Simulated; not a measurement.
CdS (started from an entry of an open crystallographic database), relaxed with r2SCAN, was run under altered settings. All numbers are computed, without spin polarisation but where a row says otherwise.

```yaml
crystal:
  lattice:
    - [0.00000, 2.93921, 2.93921]
    - [2.93921, 0.00000, 2.93921]
    - [2.93921, 2.93921, 0.00000]
  atoms:
    - { symbol: Cd, position: [0.00000, 0.00000, 0.00000] }
    - { symbol: S, position: [0.25000, 0.25000, 0.25000] }
```

The base run's other keys:
```yaml
kpoints:
  mp_grid: { grid: [6, 6, 6] }
hamiltonian:
  xc: r2scan
scf:
  occupations: { method: fixed }
  n_extra_bands: 4
```

It takes 6 iterations with 1243 plane waves at 500 eV and 16 k points, and leaves a mean stress of -0.01 GPa. The gap over this mesh is 1.542 eV. It ran on 4 threads of Arm Neoverse N1 (shared host).

Outcomes, with energy and stress as changes against the base:

| setting | outcome | ΔF (meV/atom) | Δ mean stress (GPa) | gap on the mesh (eV) | iterations | wall time |
| --- | --- | --- | --- | --- | --- | --- |
| basis.ecutwfc: 600 | converged | -1.2 | 0.00 | 1.541 | 6 | 2.8 s |
| scf.occupations: fermi_dirac 0.001 | converged | 0.0 | 0.00 | 1.542 | 6 | 2.2 s |
| hamiltonian.xc: lda (cutoff then 420 eV) | converged | – | -3.68 | 0.812 | 6 | 0.94 s |
| hamiltonian.dispersion: d3bj | converged, warned | -145 | -0.93 | 1.542 | 6 | 2.2 s |
| scf.occupations: cold 0.001 | converged | 0.0 | 0.00 | 1.542 | 6 | 2.4 s |
| scf.mixing.ndim: 1 | converged | 0.0 | 0.00 | 1.542 | 19 | 3.5 s |
| scf.mixing.ndim: 30 | converged | 0.0 | 0.00 | 1.542 | 6 | 2.1 s |
| scf.occupations: methfessel_paxton 0.5 | converged | +3.0 | -0.06 | 1.542 | 6 | 2.3 s |
| scf.occupations: gaussian 0.05 | converged | 0.0 | 0.00 | 1.542 | 6 | 2.1 s |
| basis.ecutwfc: 350 | converged, warned | +6.9 | +0.01 | 1.542 | 6 | 1.6 s |
| basis.xc_grid: 3 | converged | 0.0 | 0.00 | 1.542 | 6 | 2 s |
| hamiltonian.pseudopotentials: nc (cutoff then 1306 eV) | converged | – | -0.02 | 1.546 | 7 | 7.5 s |
| basis.ecutwfc: 300 | converged, warned | +66 | +0.02 | 1.549 | 6 | 1.2 s |
| scf.occupations: methfessel_paxton 1.5 | converged | +55 | -0.60 | 1.550 | 6 | 2.3 s |
| scf.occupations: gaussian 1.5 | converged | -15.1 | +0.36 | 1.551 | 7 | 2.3 s |

A dash marks a value that wasn't obtained or can't be compared. Stress is positive in compression. The base took 2.2 s.

- hamiltonian.xc: lda. The cutoff follows the functional, from 500 to 420 eV. The mean stress moves by -3.68 GPa and the gap on the mesh by -0.729 eV (to 0.812). It's another functional on the same cell, so totals aren't comparable.
- hamiltonian.dispersion: d3bj. The free energy moves by -145 meV an atom, the mean stress by -0.93 GPa and the gap on the mesh by 0.000 eV (to 1.542). A pairwise correction adds to energy, forces and stress and leaves the bands alone. Warned: dispersion damping borrowed.
- basis.ecutwfc: 350. 749 plane waves in place of 1243. The free energy moves by +6.9 meV an atom, the mean stress by +0.01 GPa and the gap on the mesh by 0.000 eV (to 1.542). The basis is too small: these are errors of the cutoff. Warned: cutoff below recommended.
- basis.ecutwfc: 300. 609 plane waves in place of 1243. The free energy moves by +66 meV an atom, the mean stress by +0.02 GPa and the gap on the mesh by +0.007 eV (to 1.549). The basis is too small: these are errors of the cutoff. Warned: cutoff below recommended.
- scf.occupations: methfessel_paxton 1.5. The free energy moves by +55 meV an atom, the mean stress by -0.60 GPa and the gap on the mesh by +0.008 eV (to 1.550). The term −TS is +117 meV an atom, of a sign that arises since this scheme's broadening is partly negative. A width of 1.5 eV moves electrons across a gap of 1.54 eV: this is no longer the ground state.

Within 1 meV an atom, 0.1 GPa and 0.005 eV of the base stay: scf.occupations: fermi_dirac 0.001; scf.occupations: cold 0.001; scf.mixing.ndim: 1; scf.mixing.ndim: 30; scf.occupations: gaussian 0.05; basis.xc_grid: 3.

Spin-orbit coupling is left out.
